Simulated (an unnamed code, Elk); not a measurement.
## Spin–orbit splittings in Se

```
Se
1.0
     4.35517    0.00000    0.00000
    -2.17758    3.77169    0.00000
     0.00000    0.00000    4.94945
Se
3
Direct
  0.21700 0.00000 0.16667
  0.00000 0.21700 0.83333
  0.78300 0.78300 0.50000
```

Atom numbers follow the list: Se1, Se2, Se3.

The cell comes from COD entry 9008579, which wasn't checked; take it as a given geometry.

Levels of theory: DFT, PBE, all-electron APW+lo, Dirac cores, scalar-relativistic bands (Elk 11.2.3 with local patches); DFT, PBE, all-electron APW+lo, Dirac cores, scalar-relativistic bands with second-variational spin-orbit coupling (Elk 11.2.3 with local patches).

Settings: a Γ-centred 7×7×6 k mesh, Fermi–Dirac smearing of 0.0272 eV, R·Kmax = 8 on the mean sphere radius, lmax = 10, no spin polarisation; the unnamed code's LAPW agrees with Elk's plain run of this crystal within 0.15 eV in the gap (where the two part, Elk's levels and gaps are left out).

Levels between -6 and 4 eV, each run counted from its own valence-band top. Scalar levels are listed once for both spins; with the coupling every spinor state is counted. Levels near the edges of the range can cross them.

Problem. At Γ (0.000, 0.000, 0.000) the scalar-relativistic levels are -4.01 (×2), -3.80, -2.19 (×2), -0.42, 2.04 (×2), 2.43. What are they with spin–orbit coupling?

Solution. -4.08 (×2), -4.03 (×2), -3.78 (×2), -2.22 (×2), -2.20 (×2), -0.44 (×2), 1.98 (×2), 2.07 (×2), 2.43 (×2).

Problem. At H (0.333, 0.333, 0.500) the scalar-relativistic levels are -5.03 (×2), -1.19, -0.23 (×2), 0.96, 2.95 (×2). What are they with spin–orbit coupling?

Solution. -5.10, -5.08, -5.01 (×2), -1.23 (×2), -0.33 (×2), -0.14, -0.12, 0.95 (×2), 2.87, 2.90, 2.98 (×2).

Problem. Without the coupling the gap is 0.96 eV, indirect from L (0.5, 0, 0.5) to H (0.333, 0.333, 0.5). And with it?

Solution. 0.95 eV, indirect from the line L (0.5, 0, 0.5)–H (0.333, 0.333, 0.5) to H (0.333, 0.333, 0.5).

Wall time of the runs with 3 atoms in the input: unnamed code, 2.7 min on one thread (processor not recorded). Some hosts were shared, so the times are rough. The unnamed code was a development build.
